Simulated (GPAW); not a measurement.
Runs of GPAW 26.7.0 on InTe. It takes space group Fm-3m (No. 225, cubic). Conventional cell: a = 6.160 Å, b = 6.160 Å, c = 6.160 Å, α = 90.00°, β = 90.00°, γ = 90.00°. Te (site symmetry m-3m) is surrounded by 6 In at 3.08 Å. In (site symmetry m-3m) has 6 Te at 3.08 Å as nearest neighbours. 

| task | level | potentials or basis | spin | k mesh | cutoff (eV) | maxiter | band path | band points | spin axis theta (degrees) | spin axis phi (degrees) | grid spacing | other keys | mesh quality | gap on the mesh (eV) | pressure (GPa) | V0 of scaled cells (Å³/atom) | B0 (GPa) |
| --- | --- | --- | --- | --- | --- | --- | --- | --- | --- | --- | --- | --- | --- | --- | --- | --- | --- |
| equation of state | PBEsol+D3(BJ) | PAW data sets generated in the run's folder for this functional, pw | off | 6 × 6 × 6 | 600 | 150 | - | - | - | - | - | - | not flagged | - | - | (a) | 56 |
| single point | B3LYP | GPAW PAW data sets (gpaw-data 1.2.1), pw | off | 3 × 3 × 3 | 450 | 60 | - | - | - | - | - | - | coarse | none | - | - | - |
| equation of state | PBEsol | PAW data sets generated in the run's folder for this functional, pw | off | 6 × 6 × 6 | 600 | 150 | - | - | - | - | - | - | not flagged | - | - | (b) | 48 |
| band structure | rSCAN | GPAW PAW data sets (gpaw-data 1.2.1), pw | SOC, no magnetisation | 6 × 6 × 6 | 600 | 150 | GXWKGLUWLK,UX | 60 | 90 | 45 | - | - | not flagged | - | 1.6 | - | - |
| single point | PBE | GPAW PAW data sets (gpaw-data 1.2.1), pw | off | 5 × 5 × 5 | 600 | 100 | - | - | - | - | - | several, not listed | not flagged | none | 2.4 | - | - |
| band structure | PBE | PAW data sets generated in the run's folder for this functional, pw | off | 6 × 6 × 6 | 600 | 150 | GXWKGLUWLK,UX | 100 | - | - | - | - | not flagged | - | 2.5 | - | - |
| single point | PBE | GPAW PAW data sets (gpaw-data 1.2.1), pw | off | 6 × 6 × 6 | 700 | 50 | - | - | - | - | - | several, not listed | not flagged | none | 2.5 | - | - |

Alike in all rows: cell as given; smearing fermi-dirac 0.05 eV.

Problem. Estimate the missing entries.

Solution. (a) 27.73; (b) 29.01.

Caveats: some runs use coarse meshes; the PAW data sets were made with another functional, which shifts forces and pressure a little (some runs); exact exchange converges slowly with the k mesh, and this mesh is small (some runs); spin-orbit coupling was added after a scalar SCF, so levels and gaps hold it while energy, forces, pressure and moments don't (some runs); this program's spin-orbit splittings come out too wide for heavy elements (some runs); spin-orbit coupling is left out, which moves the levels of the heavy elements (some runs).

A k mesh can miss the band edges, and rows without SOC leave out spin-orbit coupling on In, Te.

A gap of «none» marks a metal or a gap under the smearing width.

Wall times with 2 atoms in the input: PBE single point (2 runs), 8.9 to 17 s each; PBEsol+D3(BJ) equation of state, 55 s; PBE band structure, 61 s; PBEsol equation of state, 73 s; rSCAN band structure, 86 s; B3LYP single point, 15 min. They ran on one thread of Arm Neoverse V1 or Intel Xeon Platinum 8488C (Sapphire Rapids). Each time covers all that its run computed. The hosts were shared, so the times are rough.
